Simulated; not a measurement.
**Charge transition levels of the Mg on the Ga site in GaN, term by term**

All numbers below come from DFT PBE, scalar-relativistic, plane waves, PAW. (420 eV cutoff, 3×3×3 k-mesh, Gaussian smearing of 0.01 eV, collinear spin in charge 0 alone)

Host crystal, relaxed:

```
CELL_PARAMETERS angstrom
3.21837 0.00000 0.00000
-1.60919 2.78719 0.00000
0.00000 0.00000 5.24317
ATOMIC_POSITIONS crystal
Ga 0.66667 0.33333 0.49913
Ga 0.33333 0.66667 0.99913
N 0.66667 0.33333 0.87587
N 0.33333 0.66667 0.37587
```

The Mg on the Ga site was set at (0.667, 0.333, 0.499) of the host cell, in a supercell of 36 sites (423 Å³), relaxed at fixed cell in each charge q, from a start with the atoms near it displaced at random. The host's Kohn–Sham gap is 1.71 eV and its static dielectric constant 10.9 (mean). For each charge: the supercell's free energy over the neutral one with q electrons exchanged at the valence band top, F(q) − F(0) + qE_v; the image-charge term; and the term that aligns the potential far from the defect with the host's.

```tsv
q	F(q) − F(0) + qE_v (eV)	image charge (eV)	alignment (eV)
0	0.000	0.000	0.000
-1	-0.230	0.251	0.124
```

**Question.** Add the terms and find the levels between neighbouring charges, ε(q/q′) = [A(q′) − A(q)]/(q − q′), with and without the two corrections.

**Answer.** A(q): 0.000 eV for 0, 0.144 eV for -1.
| level | corrected (eV over E_v) | uncorrected (eV) |
| --- | --- | --- |
| (0/-1) | 0.14 | -0.23 |

As a check, a point charge in a simple cubic cell of this volume has q²αe²/(2εL) = 0.250 q² eV (e² = 14.40 eV Å, α = 2.837, L = 7.51 Å); the shape of the real cell and the anisotropy of ε can change it somewhat. The term grows as q², so it pushes donor levels down and acceptor levels up.

**Question.** Which of these charges is lowest with the Fermi level at the valence band top, at mid-gap and at the conduction band bottom?

**Answer.** The line A(q) + qE_F that lies lowest gives the charge: 0 at E_F = 0.00 eV, -1 at E_F = 0.86 eV, -1 at E_F = 1.71 eV. In charge 0 the cell has partly filled levels, from a carrier spread over the host's bands, a defect level that the small cell broadens into a band, or a degenerate defect level, so the levels beside it are doubtful. Charges beyond those computed could lie lower near the band edges.

**Question.** The neutral defect forms at 1.02 eV with atoms taken from and returned to the elements. What are the formation energies at those three Fermi levels, and what share of sites would hold the defect at 1200 K with E_F at mid-gap, if the host still stood at that temperature?

**Answer.** E_f = E_f(0) + A(q) + qE_F = 1.02, 0.31, -0.55 eV. In the dilute limit the share is exp(−E_f/k_BT) = exp(−0.306/0.1034) = 0.052, leaving out degeneracy and vibrational entropy. A negative value marks a Fermi level that can't be reached at these chemical potentials: the defect would form first and pull it back. Both elements stand at their elemental potentials, a limit that the host or competing compounds often put out of reach. The small cell and the narrow Kohn–Sham gap leave errors of tenths of an eV or more, which change the share by orders of magnitude.

Cost: 3 runs of about 58 core-minutes in all, on Intel Xeon Processor @ 2.70GHz (shared hosts).